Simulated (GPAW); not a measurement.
# ZrB2 (P6/mmm) in GPAW: notebook

One crystal, ZrB2, is run at these levels: LDA, PBEsol; tasks: relaxation of cell and atoms.

All numbers are computed with GPAW 26.7.0; they aren't measurements. Logs are shortened: lines on timing, memory, paths and dates and some standing lists are left out, and cuts for length are marked. The log counts tension as positive stress, the text compression.

### 1 Starting point

The structure is hexagonal, space group P6/mmm (No. 191). The conventional cell has a = 3.170 Å, b = 3.170 Å, c = 3.533 Å, α = 90.00°, β = 90.00°, γ = 120.00°. Around Zr (site symmetry 6/mmm) lie 12 B at 2.54 Å. B (site symmetry -6m2) has 3 B at 1.83 Å as nearest neighbours.

### 2 Relaxation of cell and atoms, LDA

run.py

```python
from ase import Atoms
from ase.filters import FrechetCellFilter
from ase.io import write
from ase.optimize import FIRE
from gpaw import GPAW, PW

atoms = Atoms(['Zr', 'B', 'B'],
              cell=[[3.17, 0.0, 0.0],
                    [-1.585, 2.74530053, 0.0],
                    [0.0, 0.0, 3.533]],
              scaled_positions=[[0.0, 0.0, 0.0],
                                [0.6666666667, 0.3333333333, 0.5],
                                [0.3333333333, 0.6666666667, 0.5]],
              pbc=True)

calc = GPAW(mode=PW(800),
            xc='LDA',
            kpts={'size': (7, 7, 5), 'gamma': True},
            occupations={'name': 'fermi-dirac', 'width': 0.05},
            nbands=20,
            convergence={'density': 1e-06, 'energy': 1e-06, 'eigenstates': 1e-10},
            maxiter=150,
            txt='gpaw.txt')
atoms.calc = calc
opt = FIRE(FrechetCellFilter(atoms), trajectory='relax.traj', logfile='-')
done = opt.run(fmax=0.02, steps=40)
calc.write('gs.gpw')
write('result.traj', atoms)
print('Converged:', done)
print('Cell:', atoms.cell.cellpar().round(4))
print('Volume:', round(atoms.get_volume(), 4))
print(atoms.get_scaled_positions().round(5))
```

Potentials or basis: the program's PAW data sets (release 1.2.1) made for this functional, pw.

Run with:

```bash
$ OMP_NUM_THREADS=1 python run.py
```

gpaw.txt:

```text
__  _  _
 | _ |_)|_||  |
 |__||  | ||/\| - 26.7.0

Input parameters:
  mode=PW(ecut=800.0),
  convergence={'density': 1e-06, 'energy': 1e-06, 'eigenstates': 1e-10},
  kpts=MonkhorstPack(size=(7, 7, 5), gamma=True),
  maxiter=150,
  nbands=20,
  occupations=Occupations(name='fermi-dirac', width=0.05),
  xc=XC(name='LDA')

Diagonalizing LCAO Hamiltonian
Converting LCAO to pw mode

         B  B

       Zr

Atoms  # Å, Bohr magnetons
|   | symbol |         x |        y |        z |    initial magnetic moments |
|---|--------|-----------|----------|----------|-----------------------------|
| 0 |     Zr |  0.000000 | 0.000000 | 0.000000 | ( 0.0000,  0.0000,  0.0000) |
| 1 |      B |  1.585000 | 0.915100 | 1.766500 | ( 0.0000,  0.0000,  0.0000) |
| 2 |      B | -0.000000 | 1.830200 | 1.766500 | ( 0.0000,  0.0000,  0.0000) |
[... 224 lines left out ...]
No gap
No difference between direct/indirect transitions

Stress tensor  # eV/Ang^3
|         x |         y |        z |
|-----------|-----------|----------|
|  0.060018 | -0.000000 | 0.000000 |
| -0.000000 |  0.060018 | 0.000000 |
|  0.000000 |  0.000000 | 0.061678 |

Forces  # eV/Ang
|        x |        y |       z |
|----------|----------|---------|
|  0.00000 | -0.00000 | 0.00000 |  # Zr   0
| -0.00000 |  0.00000 | 0.00000 |  # B    1
|  0.00000 | -0.00000 | 0.00000 |  # B    2
[... 5 lines left out ...]
       Zr

Atoms  # Å, Bohr magnetons
|   | symbol |         x |         y |        z |    initial magnetic moments |
|---|--------|-----------|-----------|----------|-----------------------------|
| 0 |     Zr |  0.000000 | -0.000000 | 0.000000 | ( 0.0000,  0.0000,  0.0000) |
| 1 |      B |  1.581754 |  0.913226 | 1.762782 | ( 0.0000,  0.0000,  0.0000) |
| 2 |      B | -0.000000 |  1.826452 | 1.762782 | ( 0.0000,  0.0000,  0.0000) |

Unit cell  # Å
| periodic |         x |        y |        z |  lengths |     angles |
|----------|-----------|----------|----------|----------|------------|
|      yes |  3.163507 | 0.000000 | 0.000000 | 3.163507 |  90.000000 |
|      yes | -1.581754 | 2.739677 | 0.000000 | 3.163507 |  90.000000 |
|      yes |  0.000000 | 0.000000 | 3.525564 | 3.525564 | 120.000000 |
[... 215 lines left out ...]
No gap
No difference between direct/indirect transitions

Stress tensor  # eV/Ang^3
|        x |        y |        z |
|----------|----------|----------|
| 0.051000 | 0.000000 | 0.000000 |
| 0.000000 | 0.051000 | 0.000000 |
| 0.000000 | 0.000000 | 0.053481 |

Forces  # eV/Ang
|       x |        y |       z |
|---------|----------|---------|
| 0.00000 |  0.00000 | 0.00000 |  # Zr   0
| 0.00000 | -0.00000 | 0.00000 |  # B    1
| 0.00000 |  0.00000 | 0.00000 |  # B    2

Interpolating wave functions to new cell

         B  B

       Zr

Atoms  # Å, Bohr magnetons
|   | symbol |         x |         y |        z |    initial magnetic moments |
|---|--------|-----------|-----------|----------|-----------------------------|
| 0 |     Zr |  0.000000 | -0.000000 | 0.000000 | ( 0.0000,  0.0000,  0.0000) |
| 1 |      B |  1.575785 |  0.909780 | 1.755875 | ( 0.0000,  0.0000,  0.0000) |
| 2 |      B | -0.000000 |  1.819560 | 1.755875 | ( 0.0000,  0.0000,  0.0000) |

Unit cell  # Å
| periodic |         x |         y |        z |  lengths |     angles |
|----------|-----------|-----------|----------|----------|------------|
|      yes |  3.151570 | -0.000000 | 0.000000 | 3.151570 |  90.000000 |
|      yes | -1.575785 |  2.729340 | 0.000000 | 3.151570 |  90.000000 |
|      yes |  0.000000 |  0.000000 | 3.511751 | 3.511751 | 120.000000 |

Number of symmetries: 24
Symmetry operations  # r_c * U_cc + t_c -> r_c
|    | kind |            matrix            |
|----|------|------------------------------|
|  0 |  σ   |  1, 1, 0,  0,-1, 0,  0, 0, 1 |
|  1 |  C2  |  1, 1, 0,  0,-1, 0,  0, 0,-1 |
|  2 |  C6  |  1, 1, 0, -1, 0, 0,  0, 0, 1 |
|  3 |  S6  |  1, 1, 0, -1, 0, 0,  0, 0,-1 |
|  4 |  E   |  1, 0, 0,  0, 1, 0,  0, 0, 1 |
|  5 |  σ   |  1, 0, 0,  0, 1, 0,  0, 0,-1 |
|  6 |  σ   |  1, 0, 0, -1,-1, 0,  0, 0, 1 |
|  7 |  C2  |  1, 0, 0, -1,-1, 0,  0, 0,-1 |
|  8 |  σ   |  0, 1, 0,  1, 0, 0,  0, 0, 1 |
[... 201 lines left out ...]
No gap
No difference between direct/indirect transitions

Stress tensor  # eV/Ang^3
|        x |        y |        z |
|----------|----------|----------|
| 0.033758 | 0.000000 | 0.000000 |
| 0.000000 | 0.033758 | 0.000000 |
| 0.000000 | 0.000000 | 0.037669 |

Forces  # eV/Ang
|        x |        y |       z |
|----------|----------|---------|
|  0.00000 |  0.00000 | 0.00000 |  # Zr   0
| -0.00000 | -0.00000 | 0.00000 |  # B    1
|  0.00000 |  0.00000 | 0.00000 |  # B    2
[... 7 lines left out ...]
Atoms  # Å, Bohr magnetons
|   | symbol |         x |        y |        z |    initial magnetic moments |
|---|--------|-----------|----------|----------|-----------------------------|
| 0 |     Zr |  0.000000 | 0.000000 | 0.000000 | ( 0.0000,  0.0000,  0.0000) |
| 1 |      B |  1.568077 | 0.905330 | 1.746754 | ( 0.0000,  0.0000,  0.0000) |
| 2 |      B | -0.000000 | 1.810659 | 1.746754 | ( 0.0000,  0.0000,  0.0000) |

Unit cell  # Å
| periodic |         x |         y |        z |  lengths |     angles |
|----------|-----------|-----------|----------|----------|------------|
|      yes |  3.136154 | -0.000000 | 0.000000 | 3.136154 |  90.000000 |
|      yes | -1.568077 |  2.715989 | 0.000000 | 3.136154 |  90.000000 |
|      yes |  0.000000 |  0.000000 | 3.493508 | 3.493508 | 120.000000 |

Number of symmetries: 24
Symmetry operations  # r_c * U_cc + t_c -> r_c
|    | kind |            matrix            |
|----|------|------------------------------|
|  0 |  σ   |  1, 1, 0,  0,-1, 0,  0, 0, 1 |
|  1 |  C2  |  1, 1, 0,  0,-1, 0,  0, 0,-1 |
|  2 |  C6  |  1, 1, 0, -1, 0, 0,  0, 0, 1 |
|  3 |  S6  |  1, 1, 0, -1, 0, 0,  0, 0,-1 |
|  4 |  E   |  1, 0, 0,  0, 1, 0,  0, 0, 1 |
|  5 |  σ   |  1, 0, 0,  0, 1, 0,  0, 0,-1 |
|  6 |  σ   |  1, 0, 0, -1,-1, 0,  0, 0, 1 |
|  7 |  C2  |  1, 0, 0, -1,-1, 0,  0, 0,-1 |
|  8 |  σ   |  0, 1, 0,  1, 0, 0,  0, 0, 1 |
[... 202 lines left out ...]
No gap
No difference between direct/indirect transitions

Stress tensor  # eV/Ang^3
|         x |        y |        z |
|-----------|----------|----------|
|  0.010128 | 0.000000 | 0.000000 |
| -0.000000 | 0.010128 | 0.000000 |
|  0.000000 | 0.000000 | 0.015658 |

Forces  # eV/Ang
|        x |        y |       z |
|----------|----------|---------|
|  0.00000 |  0.00000 | 0.00000 |  # Zr   0
| -0.00000 | -0.00000 | 0.00000 |  # B    1
|  0.00000 |  0.00000 | 0.00000 |  # B    2
[... 7 lines left out ...]
Atoms  # Å, Bohr magnetons
|   | symbol |         x |        y |        z |    initial magnetic moments |
|---|--------|-----------|----------|----------|-----------------------------|
| 0 |     Zr |  0.000000 | 0.000000 | 0.000000 | ( 0.0000,  0.0000,  0.0000) |
| 1 |      B |  1.560003 | 0.900668 | 1.736574 | ( 0.0000,  0.0000,  0.0000) |
| 2 |      B | -0.000000 | 1.801337 | 1.736574 | ( 0.0000,  0.0000,  0.0000) |

Unit cell  # Å
| periodic |         x |         y |        z |  lengths |     angles |
|----------|-----------|-----------|----------|----------|------------|
|      yes |  3.120007 | -0.000000 | 0.000000 | 3.120007 |  90.000000 |
|      yes | -1.560003 |  2.702005 | 0.000000 | 3.120007 |  90.000000 |
|      yes |  0.000000 |  0.000000 | 3.473148 | 3.473148 | 120.000000 |

Number of symmetries: 24
Symmetry operations  # r_c * U_cc + t_c -> r_c
|    | kind |            matrix            |
|----|------|------------------------------|
|  0 |  σ   |  1, 1, 0,  0,-1, 0,  0, 0, 1 |
|  1 |  C2  |  1, 1, 0,  0,-1, 0,  0, 0,-1 |
|  2 |  C6  |  1, 1, 0, -1, 0, 0,  0, 0, 1 |
|  3 |  S6  |  1, 1, 0, -1, 0, 0,  0, 0,-1 |
|  4 |  E   |  1, 0, 0,  0, 1, 0,  0, 0, 1 |
|  5 |  σ   |  1, 0, 0,  0, 1, 0,  0, 0,-1 |
|  6 |  σ   |  1, 0, 0, -1,-1, 0,  0, 0, 1 |
|  7 |  C2  |  1, 0, 0, -1,-1, 0,  0, 0,-1 |
|  8 |  σ   |  0, 1, 0,  1, 0, 0,  0, 0, 1 |
[... 225 lines left out ...]
Atoms  # Å, Bohr magnetons
|   | symbol |         x |        y |        z |    initial magnetic moments |
|---|--------|-----------|----------|----------|-----------------------------|
| 0 |     Zr |  0.000000 | 0.000000 | 0.000000 | ( 0.0000,  0.0000,  0.0000) |
| 1 |      B |  1.560214 | 0.900790 | 1.736717 | ( 0.0000,  0.0000,  0.0000) |
| 2 |      B | -0.000000 | 1.801580 | 1.736717 | ( 0.0000,  0.0000,  0.0000) |

Unit cell  # Å
| periodic |         x |         y |        z |  lengths |     angles |
|----------|-----------|-----------|----------|----------|------------|
|      yes |  3.120428 | -0.000000 | 0.000000 | 3.120428 |  90.000000 |
|      yes | -1.560214 |  2.702370 | 0.000000 | 3.120428 |  90.000000 |
|      yes |  0.000000 |  0.000000 | 3.473434 | 3.473434 | 120.000000 |

Number of symmetries: 24
Symmetry operations  # r_c * U_cc + t_c -> r_c
|    | kind |            matrix            |
|----|------|------------------------------|
|  0 |  σ   |  1, 1, 0,  0,-1, 0,  0, 0, 1 |
|  1 |  C2  |  1, 1, 0,  0,-1, 0,  0, 0,-1 |
|  2 |  C6  |  1, 1, 0, -1, 0, 0,  0, 0, 1 |
|  3 |  S6  |  1, 1, 0, -1, 0, 0,  0, 0,-1 |
|  4 |  E   |  1, 0, 0,  0, 1, 0,  0, 0, 1 |
|  5 |  σ   |  1, 0, 0,  0, 1, 0,  0, 0,-1 |
|  6 |  σ   |  1, 0, 0, -1,-1, 0,  0, 0, 1 |
|  7 |  C2  |  1, 0, 0, -1,-1, 0,  0, 0,-1 |
|  8 |  σ   |  0, 1, 0,  1, 0, 0,  0, 0, 1 |
[... 202 lines left out ...]
Stress tensor  # eV/Ang^3
|         x |         y |         z |
|-----------|-----------|-----------|
| -0.015937 | -0.000000 |  0.000000 |
| -0.000000 | -0.015937 |  0.000000 |
|  0.000000 |  0.000000 | -0.009604 |

Forces  # eV/Ang
|       x |        y |       z |
|---------|----------|---------|
| 0.00000 |  0.00000 | 0.00000 |  # Zr   0
| 0.00000 | -0.00000 | 0.00000 |  # B    1
| 0.00000 |  0.00000 | 0.00000 |  # B    2

Interpolating wave functions to new cell
[... 1481 lines left out ...]
No gap
No difference between direct/indirect transitions

Stress tensor  # eV/Ang^3
|         x |         y |        z |
|-----------|-----------|----------|
| -0.001616 | -0.000000 | 0.000000 |
|  0.000000 | -0.001616 | 0.000000 |
|  0.000000 |  0.000000 | 0.000894 |

Forces  # eV/Ang
|        x |        y |       z |
|----------|----------|---------|
| -0.00000 |  0.00000 | 0.00000 |  # Zr   0
|  0.00000 | -0.00000 | 0.00000 |  # B    1
|  0.00000 |  0.00000 | 0.00000 |  # B    2

# Writing to gs.gpw (mode='')
```

Wall time 2.5 min (1 thread of Arm Neoverse V1, shared host); peak memory 0.27 GiB.

Results:

* Free energy: -26.4329 eV
* Relaxed volume: 9.84 Å³/atom
* Relaxed cell: a = 3.130 Å, b = 3.130 Å, c = 3.479 Å, α = 90.00°, β = 90.00°, γ = 120.00°
* Space group after relaxing (to 0.05 Å): P6/mmm (No. 191)
* Energy gained by relaxing: 12.2 meV/atom
* Ionic steps: 12
* Pressure after relaxing: 0.1 GPa
* Band gap on the k mesh: none (metal or under the smearing width)

Step by step:
| step | energy change (eV) | largest force (eV/Å) | pressure (GPa) | volume (Å³) |
| --- | --- | --- | --- | --- |
| 1 | 0.0000 | 0.0000 | -9.70 | 30.75 |
| 2 | -0.0104 | 0.0000 | -8.30 | 30.56 |
| 3 | -0.0252 | 0.0000 | -5.62 | 30.21 |
| 4 | -0.0354 | 0.0000 | -1.92 | 29.76 |
| 5 | -0.0344 | 0.0000 | 2.31 | 29.28 |
| 6 | -0.0346 | 0.0000 | 2.22 | 29.29 |
| 7 | -0.0349 | 0.0000 | 2.03 | 29.31 |
| 8 | -0.0353 | 0.0000 | 1.76 | 29.34 |
| 9 | -0.0357 | 0.0000 | 1.42 | 29.38 |
| 10 | -0.0361 | 0.0000 | 1.02 | 29.42 |
| 11 | -0.0364 | 0.0000 | 0.58 | 29.47 |
| 12 | -0.0366 | 0.0000 | 0.12 | 29.52 |

Final structure:
```yaml
crystal:
  lattice:
    - [3.12992, 0.00000, 0.00000]
    - [-1.56496, 2.71059, 0.00000]
    - [0.00000, 0.00000, 3.47938]
  atoms:
    - { symbol: Zr, position: [0.00000, 0.00000, 0.00000] }
    - { symbol: B, position: [0.66667, 0.33333, 0.50000] }
    - { symbol: B, position: [0.33333, 0.66667, 0.50000] }
```

Levels at points of the mesh, in eV from the Fermi level:
```tsv
k point	band 6	band 7	band 8	band 9	band 10	band 11	band 12	band 13
(0.00, 0.00, 0.00)	-2.39	-2.39	-2.34	-1.94	3.89	3.89	4.70	4.70
```

Caveat: the real-space grid changes only in steps as the cell moves. Zero-point motion and thermal expansion aren't in these numbers.

### 3 Relaxation of cell and atoms, PBEsol, target pressure 1 GPa, at which the enthalpy is minimised

run.py

```python
from ase.filters import FrechetCellFilter
from ase.io import read, write
from ase.optimize import FIRE
from ase.units import GPa
from gpaw import GPAW, PW, setup_paths

setup_paths.insert(0, '.')

atoms = read('ZrB2.cif')

calc = GPAW(mode=PW(800),
            xc='PBEsol',
            kpts={'size': (7, 7, 5), 'gamma': True},
            occupations={'name': 'fermi-dirac', 'width': 0.05},
            nbands=20,
            convergence={'density': 1e-06, 'energy': 1e-06, 'eigenstates': 1e-10},
            maxiter=150,
            txt='gpaw.txt')
atoms.calc = calc
opt = FIRE(FrechetCellFilter(atoms, scalar_pressure=1 * GPa), trajectory='relax.traj', logfile='-')
done = opt.run(fmax=0.01, steps=40)
calc.write('gs.gpw')
write('result.traj', atoms)
print('Converged:', done)
print('Cell:', atoms.cell.cellpar().round(4))
print('Volume:', round(atoms.get_volume(), 4))
print(atoms.get_scaled_positions().round(5))
```

ZrB2.cif

```cif
data_ZrB2
_cell_length_a 3.17000000
_cell_length_b 3.17000000
_cell_length_c 3.53300000
_cell_angle_alpha 90.00000000
_cell_angle_beta 90.00000000
_cell_angle_gamma 120.00000000
_space_group_name_H-M_alt 'P1'
_space_group_name_Hall 'P 1'
_space_group_IT_number 1
loop_
_space_group_symop_operation_xyz
'x,y,z'
loop_
_atom_site_label
_atom_site_type_symbol
_atom_site_symmetry_multiplicity
_atom_site_Wyckoff_symbol
_atom_site_fract_x
_atom_site_fract_y
_atom_site_fract_z
_atom_site_occupancy
Zr1 Zr 1 a 0.0000000000 0.0000000000 0.0000000000 1
B1 B 1 a 0.6666666667 0.3333333333 0.5000000000 1
B2 B 1 a 0.3333333333 0.6666666667 0.5000000000 1
```

Potentials or basis: PAW data sets generated in the run's folder for this functional, pw.

Run with:

```bash
$ gpaw-setup -f PBEsol B Zr
$ OMP_NUM_THREADS=1 python run.py
```

Run time: 4.5 min. Hardware: 1 thread of Arm Neoverse V1, shared host; peak memory 0.3 GiB.

The run converged. Its results:

- Free energy: -25.4020 eV
- Relaxed volume: 10.01 Å³/atom
- Relaxed cell: a = 3.150 Å, b = 3.150 Å, c = 3.493 Å, α = 90.00°, β = 90.00°, γ = 120.00°
- Space group after relaxing (to 0.05 Å): P6/mmm (No. 191)
- Energy change on relaxing (the enthalpy is what falls): -2.8 meV/atom
- Ionic steps: 25
- Pressure after relaxing: 1.0 GPa
- Band gap on the k mesh: none (metal or under the smearing width)

Stress tensor (GPa, compression positive):
```
1.04 0.00 0.00
0.00 1.04 0.00
0.00 0.00 0.88
```

The path:
| step | energy change (eV) | largest force (eV/Å) | pressure (GPa) | volume (Å³) |
| --- | --- | --- | --- | --- |
| 1 | 0.0000 | 0.0000 | -4.71 | 30.75 |
| 2 | -0.0029 | 0.0000 | -3.86 | 30.63 |
| 3 | -0.0067 | 0.0000 | -2.25 | 30.43 |
| 4 | -0.0085 | 0.0000 | -0.10 | 30.16 |
| 5 | -0.0064 | 0.0000 | 2.28 | 29.88 |
| 6 | -0.0065 | 0.0000 | 2.23 | 29.89 |
| 7 | -0.0067 | 0.0000 | 2.12 | 29.90 |
| 8 | -0.0070 | 0.0000 | 1.98 | 29.91 |
| 9 | -0.0073 | 0.0000 | 1.79 | 29.94 |
| 10 | -0.0076 | 0.0000 | 1.57 | 29.96 |
| 11 | -0.0079 | 0.0000 | 1.33 | 29.99 |
| 12 | -0.0082 | 0.0000 | 1.08 | 30.02 |
| 13 | -0.0084 | 0.0000 | 0.82 | 30.05 |
| 14 | -0.0084 | 0.0000 | 0.82 | 30.05 |
| 15 | -0.0084 | 0.0000 | 0.82 | 30.05 |
| 16 | -0.0084 | 0.0000 | 0.83 | 30.04 |
| 17 | -0.0084 | 0.0000 | 0.84 | 30.04 |
| 18 | -0.0084 | 0.0000 | 0.85 | 30.04 |
| 19 | -0.0084 | 0.0000 | 0.86 | 30.04 |
| 20 | -0.0084 | 0.0000 | 0.87 | 30.04 |
| 21 | -0.0084 | 0.0000 | 0.89 | 30.04 |
| 22 | -0.0084 | 0.0000 | 0.91 | 30.04 |
| 23 | -0.0083 | 0.0000 | 0.93 | 30.03 |
| 24 | -0.0083 | 0.0000 | 0.96 | 30.03 |
| 25 | -0.0083 | 0.0000 | 0.99 | 30.03 |

Final structure:
```xyz
3
Lattice="3.1504 0.0000 0.0000 -1.5752 2.7284 0.0000 0.0000 0.0000 3.4932" Properties=species:S:1:pos:R:3 pbc="T T T"
Zr    0.0000    0.0000    0.0000
B     1.5752    0.9095    1.7466
B     0.0000    1.8189    1.7466
```

Levels at points of the mesh, in eV from the Fermi level:
| k point | band 7 | band 8 | band 9 | band 10 | band 11 | band 12 |
| --- | --- | --- | --- | --- | --- | --- |
| (0.00, 0.00, 0.00) | -2.38 | -2.33 | -1.95 | 3.82 | 3.82 | 4.68 |

Caveat: the real-space grid changes only in steps as the cell moves.
